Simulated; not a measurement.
# How much do the gradients of MgH12SO9 depend on the method?

Cell: a Materials Project structure (computed, not necessarily an observed phase), taken as it stands.

```cif
data_MgH12SO9
_symmetry_space_group_name_H-M 'R3:H'
_symmetry_Int_Tables_number 146
_cell_length_a 8.8423
_cell_length_b 8.8423
_cell_length_c 9.1639
_cell_angle_alpha 90.000
_cell_angle_beta 90.000
_cell_angle_gamma 120.000
loop_
_atom_site_label
_atom_site_type_symbol
_atom_site_symmetry_multiplicity
_atom_site_Wyckoff_symbol
_atom_site_fract_x
_atom_site_fract_y
_atom_site_fract_z
Mg Mg 3 a 0.0000 0.0000 0.9909
H2 H 9 b 0.7348 0.6525 0.4496
H5 H 9 b 0.0228 0.1806 0.2430
H8 H 9 b 0.2380 0.3626 0.4953
H11 H 9 b 0.4470 0.4815 0.4982
S S 3 a 0.0000 0.0000 0.4953
O15 O 9 b 0.6655 0.5240 0.4703
O18 O 9 b 0.3371 0.4696 0.5377
O21 O 9 b 0.0494 0.1789 0.4240
```

One atom of each set is listed; the run and its k-mesh use a cell of 23 atoms with edges of 5.95, 5.95, 5.95 Å.

First run. Method: Kohn–Sham DFT, PBE, plane waves and PAW, scalar-relativistic, 420 eV cutoff, Γ-centred 4×4×4 k-points, Fermi–Dirac smearing 0.02 eV.

```tsv
site	V_zz (10²¹ V/m²)	η
Mg	-0.067	0.00
H2	2.82	0.13
H5	2.63	0.14
H8	3.14	0.14
H11	3.19	0.15
S	-20.9	0.00
O15	-11.48	0.78
O18	-14.34	0.68
O21	12.19	0.06
```

Second run. The same atoms and settings, except that the functional is r2SCAN and the cutoff is 500 eV.

Task: Given the first result, estimate the second.

Result: 

```json
{"site": "Mg", "V_zz": "-0.050", "η": "0.00", "change of V_zz": "+0.02"}
{"site": "H2", "V_zz": "2.72", "η": "0.14", "change of V_zz": "-0.10"}
{"site": "H5", "V_zz": "2.54", "η": "0.15", "change of V_zz": "-0.09"}
{"site": "H8", "V_zz": "3.03", "η": "0.15", "change of V_zz": "-0.11"}
{"site": "H11", "V_zz": "3.09", "η": "0.15", "change of V_zz": "-0.10"}
{"site": "S", "V_zz": "-21.3", "η": "0.00", "change of V_zz": "-0.41"}
{"site": "O15", "V_zz": "-11.87", "η": "0.78", "change of V_zz": "-0.39"}
{"site": "O18", "V_zz": "-14.59", "η": "0.69", "change of V_zz": "-0.25"}
{"site": "O21", "V_zz": "12.78", "η": "0.05", "change of V_zz": "+0.59"}
```

The largest change of V_zz is on O21, from 12.19 to 12.78. In per cent, |V_zz| changes by -4 to -3 on H, +2 on S, +2 to +5 on O (all sites that start above 0.5).

The lattice is static: at room temperature water may turn and average the couplings of its hydrogen.
For the second run: The largest force is 0.6 eV/Å, so the atoms aren't at the calculated equilibrium and relaxing them would move these values.

Cost: of two timed runs behind this (inputs of 23 atoms), the shorter took 25 s of wall time and the longer 50 s, on one thread of Arm Neoverse V2. Launch command: `dft run input.yaml --threads 1 --pin off --max-ram 2560MiB --backend cpu --events-out ev --progress --plain --runs-dir out`. The hosts were shared, so the times are rough. The program was a development build.
